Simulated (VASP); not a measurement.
RbOs2O6: relaxation of cell and atoms with r2SCAN

The system is RbOs2O6.

```
Rb Os O
1.0
     0.00000    5.07495    5.07495
     5.07495    0.00000    5.07495
     5.07495    5.07495    0.00000
Rb Os O
2 4 12
Direct
  0.00000 0.00000 0.00000
  0.25000 0.25000 0.25000
  0.62500 0.62500 0.62500
  0.12500 0.62500 0.62500
  0.62500 0.62500 0.12500
  0.62500 0.12500 0.62500
  0.55952 0.94048 0.94048
  0.69048 0.30952 0.69048
  0.94048 0.55952 0.55952
  0.30952 0.69048 0.30952
  0.94048 0.55952 0.94048
  0.69048 0.69048 0.30952
  0.55952 0.94048 0.55952
  0.30952 0.30952 0.69048
  0.69048 0.30952 0.30952
  0.94048 0.94048 0.55952
  0.30952 0.69048 0.69048
  0.55952 0.55952 0.94048
```

```
Program                : VASP 6.6.1
Task                   : relaxation of cell and atoms
Functional             : r2SCAN
Potentials or basis    : VASP PAW PBE potentials, release 64 (Rb_sv, Os, O)
Cutoff                 : 600 eV
k mesh                 : 6 × 6 × 6
Occupations            : methfessel-paxton, width 0.1 eV
Spin                   : no spin polarisation
Further INCAR settings : ALGO = Normal; EDIFF = 1e-07; IBRION = 2; EDIFFG = -0.005; NSW = 90; ISIF = 3
```

The pressure after relaxing is 0.0 GPa and the largest force after relaxing is 0.005 eV/Å. The band gap on the k mesh is none (metal or under the smearing width).

Forces in eV/Å, atoms in the order of the input:
```
Rb   0.000  0.000  0.000
Rb   0.000  0.000  0.000
Os   0.000  0.000  0.000
Os   0.000  0.000  0.000
Os   0.000  0.000  0.000
Os   0.000  0.000  0.000
O   -0.005  0.000  0.000
O    0.000 -0.005  0.000
O    0.005  0.000  0.000
O    0.000  0.005  0.000
O    0.000 -0.005  0.000
O    0.000  0.000 -0.005
O    0.000  0.005  0.000
O    0.000  0.000  0.005
O    0.005  0.000  0.000
O    0.000  0.000 -0.005
O   -0.005  0.000  0.000
O    0.000  0.000  0.005
```

Final structure:
```
Rb Os O
1.0
     0.00000    5.07495    5.07495
     5.07495    0.00000    5.07495
     5.07495    5.07495    0.00000
Rb Os O
2 4 12
Direct
  0.00000 0.00000 0.00000
  0.25000 0.25000 0.25000
  0.62500 0.62500 0.62500
  0.12500 0.62500 0.62500
  0.62500 0.62500 0.12500
  0.62500 0.12500 0.62500
  0.55952 0.94048 0.94048
  0.69048 0.30952 0.69048
  0.94048 0.55952 0.55952
  0.30952 0.69048 0.30952
  0.94048 0.55952 0.94048
  0.69048 0.69048 0.30952
  0.55952 0.94048 0.55952
  0.30952 0.30952 0.69048
  0.69048 0.30952 0.30952
  0.94048 0.94048 0.55952
  0.30952 0.69048 0.69048
  0.55952 0.55952 0.94048
```

Levels at points of the mesh, in eV from the Fermi level:
```
           k point  band 58  band 59  band 60  band 61  band 62  band 63  band 64  band 65
(0.00, 0.00, 0.00)    -1.14    -0.71    -0.71    -0.71     0.26     0.26     0.26     0.91
(0.50, 0.00, 0.00)    -0.54    -0.26    -0.16    -0.16     0.43     0.45     0.45     0.66
(0.50, 0.50, 0.00)    -0.24    -0.16    -0.16     0.27     0.27     0.50     0.50     0.54
```

Run time: 5.8 min on 4 MPI ranks on Intel(R) Xeon(R) 6975P-C (Granite Rapids), on a shared host, peak memory 0.71 GiB a rank.

Caveat: the relaxation stopped at its first step, so nothing moved; the PAW data sets were made with another functional, which shifts forces and pressure a little. The run has no spin-orbit coupling, so splittings on Os are missing.
